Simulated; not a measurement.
Runs of the program on Bi2Pd (Urvantsevite). It takes space group I4/mmm (No. 139, tetragonal). The conventional cell has a = 3.362 Å, b = 3.362 Å, c = 12.983 Å, α = 90.00°, β = 90.00°, γ = 90.00°. Bi (site symmetry 4mm) is surrounded by 4 Pd at 2.97 Å and 4 Bi at 3.36 Å. Pd (site symmetry 4/mmm) has 8 Bi at 2.97 Å and 4 Pd at 3.36 Å as nearest neighbours.

```csv
task,level,spin,cell,k mesh,smearing,points for each segment of the path,gap on the mesh (eV),pressure (GPa),relaxed volume (Å³/atom),largest force (eV/Å)
band structure,PBE,off,as given,11 × 11 × 11,fermi-dirac 0.05 eV,14,none,(a),-,0.11
relaxation of cell and atoms,LDA,off,relaxed,11 × 11 × 11,fermi-dirac 0.05 eV,-,-,0.0,(b),-
band structure,PBE,"SOC, no magnetisation",as given,8 × 8 × 8,fermi-dirac 0.05 eV,14,none,3.9,-,0.02
band structure,LDA,off,as given,11 × 11 × 11,fermi-dirac 0.05 eV,14,none,(c),-,0.28
relaxation of cell and atoms,PBE,off,relaxed,11 × 11 × 11,fermi-dirac 0.05 eV,-,-,0.0,25.49,-
single point,PBE,off,as given,11 × 11 × 11,gaussian 0.011 eV,-,none,3.0,-,0.10
```

Alike in all rows: potentials or basis built-in PAW; cutoff (eV) 420.

Q: Fill in the values left out.

A: (a) 3.1; (b) 23.51; (c) -3.6.

Caveats: spin-orbit coupling is left out, which moves the levels of the heavy elements (some runs); the plane-wave basis is chosen anew once the cell has moved, so the energies of steps on either side of that aren't comparable (some runs); the PAW data sets come from PBE, with cores solved anew for the run's functional, which leaves a small shift of forces and pressure (some runs).

A k mesh can miss the band edges, and rows without SOC leave out spin-orbit coupling on Bi, Pd.

A gap of «none» marks a metal or a gap under the smearing width.

Wall time of the runs with 3 atoms in the input: PBE single point, 6.5 s; LDA band structure, 7.7 s; PBE band structure, 8.1 s; PBE cell relaxation, 23 s; LDA cell relaxation, 24 s; PBE band structure with spin-orbit coupling, 59 s. They ran on 2 threads of Intel Xeon Platinum 8375C (Ice Lake). Launch command: `dft run input.yaml --threads 2 --pin off --max-ram 5632MiB --backend cpu --events-out ev --progress --plain --runs-dir out`. This isn't a like-for-like benchmark. The hosts were shared, so the times are rough. The program was a development build.
